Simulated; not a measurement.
HfTeSe:

```
Hf Te Se
1.0
     3.88401    0.00000    0.00000
    -1.94201    3.36365    0.00000
     0.00000    0.00000    6.76958
Hf Te Se
1 1 1
Direct
  0.00000 0.00000 0.98177
  0.66667 0.33333 0.25072
  0.33333 0.66667 0.76752
```

The cell comes from a database or a generator and needn't be the stable form of this composition.

Base run:

| Quantity | Value |
| --- | --- |
| Program | unnamed code |
| Functional | PBEsol |
| Potentials or basis | all-electron LAPW, non-relativistic |
| Cutoff | 252 eV (chosen from the basis error) |
| Basis error allowed | 0.002 eV/atom |
| k mesh | 8 × 8 × 4 |
| Occupations | fermi-dirac, width 0.05 eV |
| Spin | no spin polarisation |

Its results: pressure 0.0 GPa; largest force 0.536 eV/Å.

Question: The run is repeated on the same cell with these changes: potentials or basis from all-electron LAPW, non-relativistic to all-electron LAPW, scalar-relativistic. What comes out?

Answer: Pressure -1.8 GPa; largest force 0.096 eV/Å.

Caveats: this functional lacks dispersion, which binds the layers, so the pressure and a relaxed spacing across them are unreliable; relativity is left out, which matters for the heavier elements (some runs).

Run times: of two timed runs behind this (PBEsol band structure; inputs of 3 atoms), the shorter took 38 s of wall time and the longer 41 s, on 2 threads of Arm Neoverse V2. Launch command: `dft run input.yaml --threads 2 --pin off --max-ram 8192MiB --backend cpu --events-out ev --progress --plain --runs-dir out`. The hosts were shared, so the times are rough. The program was a development build.
